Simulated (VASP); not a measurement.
Write the native input for VASP 6.6.1 that does the following.

* Task: relaxation of cell and atoms
* Functional: PBE
* Dispersion: dDsC
* Potentials or basis: VASP PAW PBE potentials, release 64 (Rb_sv, Cl)
* Cutoff: 600 eV
* k mesh: 7 × 7 × 7
* Occupations: fermi-dirac, width 0.05 eV
* Spin: no spin polarisation
* Further INCAR settings: ALGO = Normal; EDIFF = 1e-06; IBRION = 2; EDIFFG = -0.01; NSW = 40; ISIF = 3

The structure of RbCl lies in POSCAR:

```
RbCl
1.0
    3.9359705100      0.0000000000      0.0000000000
    0.0000000000      3.9359705100      0.0000000000
    0.0000000000      0.0000000000      3.9359705100
Rb Cl
1 1
Direct
    0.0000000000      0.0000000000      0.0000000000
    0.5000000000      0.5000000000      0.5000000000
```

Measurements of this composition are mostly on another form, of space group No. 225.

The input as run:

INCAR

```
PREC = Accurate ; ENCUT = 600
EDIFF = 1E-6 ; ISMEAR = -1
SIGMA = 0.05 ; LREAL = F
LASPH = T ; NELM = 100
ALGO = Normal ; ISIF = 3
LWAVE = F ; LCHARG = F
GGA = PE ; IVDW = 4
IBRION = 2 ; NSW = 40
EDIFFG = -0.01
```

KPOINTS

```
regular mesh
0
Gamma
  7 7 7
```

Potentials or basis: VASP PAW PBE potentials, release 64 (Rb_sv, Cl).

Command:

```sh
$ cat potpaw_PBE.64/Rb_sv/POTCAR potpaw_PBE.64/Cl/POTCAR > POTCAR
$ mpirun -np 1 vasp_std > vasp.out
```

Results of the run:

The pressure after relaxing is 0.0 GPa, the band gap on the k mesh is 4.99 eV, indirect (least direct gap 5.06 eV) and the hirshfeld charges are Rb +0.29; Cl -0.29 e. The dispersion energy per atom is -0.153 eV.

Caveat: the relaxation stopped at its first step, so nothing moved; an odd mesh through Γ misses points on the zone boundary, where band edges often lie.

Run time: 15 s on 1 thread of AMD EPYC 9R45 (Zen 5), on a shared host, peak memory 0.15 GiB.
